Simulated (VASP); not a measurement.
Mo2C:

```
Mo C
1.0
     3.05605    0.00000    0.00000
    -1.52802    2.64662    0.00000
     0.00000    0.00000    4.63896
Mo C
2 1
Direct
  0.66667 0.33333 0.75023
  0.33333 0.66667 0.24977
  0.00000 0.00000 0.50000
```

The cell comes from a database or a generator and needn't be the stable form of this composition.

- Program: VASP 6.6.1
- Task: single point
- Functional: PBE
- Potentials or basis: VASP PAW PBE potentials, release 64 (Mo_sv, C_s)
- Cutoff: 900 eV
- k mesh: 9 × 9 × 5
- Occupations: gaussian, width 0.02 eV
- Spin: no spin polarisation

On this cell: pressure 2.5 GPa; largest force 0.003 eV/Å; band gap on the k mesh none (metal or under the smearing width).

The same run follows on a disturbed copy (grid = ENCUT=900 k=9x9x5 ISMEAR=0 SIGMA=0.02 PREC=Accurate EDIFF=1e-08 LREAL=False ADDGRID=False LASPH=True; atoms moved at random, drawn with an rms of 0.1 Å):

```
Mo C
1.0
     3.05605    0.00000    0.00000
    -1.52802    2.64662    0.00000
     0.00000    0.00000    4.63896
Mo C
2 1
Direct
  0.69970 0.33818 0.76140
  0.34153 0.65776 0.23990
  0.96240 0.96978 0.50646
```

Task: What changes?

Result: The energy (extrapolated to zero smearing) moves by +79.2 meV/atom; pressure 1.3 GPa; largest force 1.875 eV/Å; band gap on the k mesh none (metal or under the smearing width).

Forces on the atoms (eV/Å):
```
Mo  -0.942 -0.536 -0.919
Mo  -0.643 -0.349  1.385
C    1.585  0.885 -0.466
```

Stress tensor (GPa, compression positive):
```
-0.24 -0.57  0.02
-0.57  0.37  0.01
 0.02  0.01  3.88
```

Of two timed runs behind this (PBE single point; inputs of 3 atoms), the shorter took 96 s of wall time and the longer 4.9 min, on one MPI rank of Intel Xeon Platinum 8488C (Sapphire Rapids). Launch command: `mpirun -np 1 vasp_std > vasp.out`. The hosts were shared with other jobs.
